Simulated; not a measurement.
## NaTiO₂: magnetovolume behaviour

Theory: DFT PBE, scalar-relativistic, plane waves, PAW.

```cif
data_structure
_symmetry_space_group_name_H-M 'P 1'
_symmetry_Int_Tables_number 1
_cell_length_a 5.6724
_cell_length_b 5.6724
_cell_length_c 5.6724
_cell_angle_alpha 30.805
_cell_angle_beta 30.805
_cell_angle_gamma 30.805
_cell_volume 42.45
loop_
_atom_site_label
_atom_site_type_symbol
_atom_site_fract_x
_atom_site_fract_y
_atom_site_fract_z
_atom_site_occupancy
Na1 Na 0.00000 0.00000 0.00000 1
Ti1 Ti 0.50000 0.50000 0.50000 1
O1 O 0.76380 0.76380 0.76380 1
O2 O 0.23620 0.23620 0.23620 1
```

The plane-wave cutoff is 420 eV, the Γ-centred k-mesh is 18×18×18 and the occupation rule is Gaussian smearing, 0.1 eV. The list of starting moments (μB, in atom order) is 0 1 0 0. The check for lower electronic states after the SCF is off.

The cell is scaled evenly at fixed fractional positions, V₀ being the volume of the cell shown; start: ferromagnetic. The states are those that the runs reached from these starts; a lower one can exist. Energies are extrapolated to zero smearing.

Site moments are spin moments in atom-centred spheres that scale with the neighbour distance.

| V/V₀ | E above lowest (meV/atom) | P (GPa) | cell moment (μB) | site moments (μB) |
| --- | --- | --- | --- | --- |
| 0.800 | ? | ? | ? | ? |
| 0.860 | 157.8 | 36.2 | 0.00 | none over 0.05 |
| 0.920 | 51.6 | 18.3 | 0.00 | none over 0.05 |
| 1.000 | 0.0 | 2.6 | 0.67 | Ti +0.44 |
| 1.040 | ? | ? | ? | ? |
| 1.100 | 26.1 | -9.6 | 0.98 | Ti +0.67 |
| 1.180 | 95.2 | -16.0 | 1.00 | Ti +0.71 |

Problem. Fill in the withheld rows.

Solution. The withheld rows:

| V/V₀ | E above lowest (meV/atom) | P (GPa) | cell moment (μB) | site moments (μB) |
| --- | --- | --- | --- | --- |
| 0.800 | 348.3 | 61.2 | 0.00 | none over 0.05 |
| 1.040 | 0.7 | -3.0 | 0.86 | Ti +0.58 |

1 further run of this set didn't finish or converge.

Cost: 7 runs of about 11 core-minutes in all, on Arm Neoverse V2 (shared hosts).